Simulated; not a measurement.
**RbMnO₄ — 17O NMR of the central transition**

Cell: an entry of the Crystallography Open Database (COD).

Space group Pnma (No. 62); a = 9.5411, b = 5.7392, c = 7.6363 Å.

```
site  Wyckoff  site symmetry       x       y       z
  Rb       4c            .m.  0.3158  0.2500  0.6570
  Mn       4c            .m.  0.4410  0.2500  0.1973
  O9       4c            .m.  0.5972  0.2500  0.1196
 O13       4c            .m.  0.3264  0.2500  0.0447
 O17       8d              1  0.4193  0.0232  0.3173
```

One atom of each set is listed.

Level of theory: DFT, PBE, plane waves and PAW, scalar-relativistic, 420 eV cutoff, Γ-centred 3×4×3 k-points, Fermi–Dirac smearing 0.02 eV.

17O has I = 5/2 and Q = -25.58 mb (Pyykkö 2018); at 21.1 T its Larmor frequency is ν₀ = 121.8 MHz. Only the quadrupole interaction is simulated: positions count from each site's isotropic chemical shift, and J coupling is left out, as are shift anisotropy and dipolar coupling, which fast spinning averages.

Q: Give C_Q, η, the quadrupolar product P_Q = |C_Q|(1 + η²/3)^½, the second-order isotropic shift and the breadth of the pattern (fast magic-angle spinning) for each O site.

A: 

```tsv
site	first shell	C_Q (MHz)	η	P_Q (MHz)	δ_QIS (ppm)	breadth (kHz)
O9	1 Mn at 1.60 Å; also 1 Rb at 2.97 Å	-2.66	0.13	2.67	-2.88	0.780
O13	1 Mn at 1.60 Å; also 3 Rb at 2.96–3.29 Å	-2.63	0.14	2.63	-2.81	0.761
O17	1 Mn at 1.61 Å; also 3 Rb at 2.98–3.07 Å	-2.93	0.16	2.94	-3.49	0.954
```

δ_QIS = −(ν_Q²/30ν₀²)[I(I+1) − 3/4](1 + η²/3) × 10⁶ ppm with ν_Q = 3|C_Q|/[2I(2I−1)]; it falls as 1/B₀² in ppm, and the breadth as 1/B₀ in kHz.

At O9, O13 and O17 V_zz points along its bond to Mn (within 3°) in each case.

The largest force is 0.5 eV/Å, so the atoms aren't at the calculated equilibrium and relaxing them would move these values.

The run behind this (24 atoms in its input) took 81 s (wall time) on one thread of Arm Neoverse V2. The command was `dft run input.yaml --threads 1 --pin off --max-ram 3072MiB --backend cpu --events-out ev --progress --plain --runs-dir out`. The host was shared, so the time is rough. The program was a development build.
